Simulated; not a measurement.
A run of the program is set up as follows.

File input.yaml:

```yaml
crystal:
  lattice:
    - [-1.9531, 1.9531, 6.06235]
    - [1.9531, -1.9531, 6.06235]
    - [1.9531, 1.9531, -6.06235]
  atoms:
    - { symbol: Eu, position: [0.0, 0.0, 0.0], spin: 7.0 }
    - { symbol: As, position: [0.6375, 0.6375, 0.0] }
    - { symbol: As, position: [0.3625, 0.3625, 0.0] }
    - { symbol: Fe, position: [0.75, 0.25, 0.5], spin: 3.0 }
    - { symbol: Fe, position: [0.25, 0.75, 0.5], spin: 3.0 }
hamiltonian:
  xc: pbesol
  pseudopotentials: { kind: paw }
magnetization:
  spin_polarized: true
kpoints:
  mp_grid: { grid: [10, 10, 10] }
scf:
  occupations: { method: fermi_dirac, width: 0.05 }
output:
  forces: true
  stress: true
  eigenvalues: true
relax:
  f_tol: 0.01
  max_steps: 40
  cell: { stress_tol: 0.05 }
```

Potentials or basis: built-in PAW.

Command:

```console
$ dft run input.yaml --threads 2 --pin off --max-ram 5632MiB --backend cpu --events-out ev --progress --plain --runs-dir out
```

(1) What does it give for the net moment?

(2) Estimate the relaxed cell.

Answers

(1) 6.83 μB per cell.

(2) a = 5.880 Å, b = 5.880 Å, c = 5.880 Å, α = 140.95°, β = 140.95°, γ = 56.41°.

Caveat: spin-orbit coupling is left out, which moves the levels of the heavy elements; without U or exact exchange the f levels are misplaced, which can close gaps and shift moments and volumes.

Time and hardware: the PBEsol cell relaxation behind this (5 atoms in its input) took 7 min of wall time on 2 threads of Arm Neoverse V2, with a peak memory of 1.3 GiB. The host was shared, so the time is rough. The program was a development build.
